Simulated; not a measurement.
CrBr$_{2}$ (C2/m)

Level of theory: DFT r2SCAN, scalar-relativistic, plane waves, PAW.

Cutoff 500 eV; k points 8×8×4 on the computed 3-atom cell (Γ-centred); Gaussian smearing, width 0.02 eV; collinear spin from starting moments 3.92 0 0 μB.

The structure is relaxed at this level of theory with its symmetry kept. Whether it is the stable form of this composition wasn't checked.

Symmetry: C2/m, No. 12, monoclinic system. The conventional cell has a = 7.267 Å, b = 3.653 Å, c = 6.494 Å, α = 90.00°, β = 95.62°, γ = 90.00°. Cr (site symmetry 2/m) has 4 Br at 2.54 Å as nearest neighbours. Br (site symmetry m) is surrounded by 2 Cr at 2.54 Å.

| Item | Value |
| --- | --- |
| Volume per atom | 193.0 bohr³ |
| Formation energy from the elements' standard states (Br, Hg as crystals; uncorrected) | -1.009 eV/atom |
| Generalised Kohn–Sham band gap | 0.93 eV, indirect from M2 to (-0.120, 0.120, 0.500) (the valley at (-0.620, -0.380, 0.000) lies within 0.03 eV, so the order isn't resolved) |
| Löwdin character of the top 1 eV of the valence band | Cr 3d 77 %, Br 4p 20 % |
| Löwdin character of the lowest 1 eV of the conduction band | Cr 3d 65 %, Br 4p 30 % |
| Electron masses at the edge by Cartesian direction of the standard setting (m_e; degenerate bands sorted by energy; no spin-orbit coupling) | x: 2.8; y: 0.62; z: 1.5 |
| Hole masses at the edge by Cartesian direction of the standard setting (m_e; degenerate bands sorted by energy; no spin-orbit coupling) | x: 1.2; y: 24; z: 7.5 |
| Bader charges (e) | Cr (1 in the cell) 1.25, Br (2 in the cell) -0.62 |
| Total moment | 4.00 μB per cell |
| Site moments (μB; atoms counted from 1 over the whole cell) | Cr (atom 1) 3.56 |

The state reached may not be the lowest one. Each cell of CrBr2 holds layers, and where no dispersion correction was added their binding is poorly described.

Only this magnetic start was tried.

Cost: 3 runs of about 3.4 core-minutes in all, on Arm Neoverse V2 (shared hosts).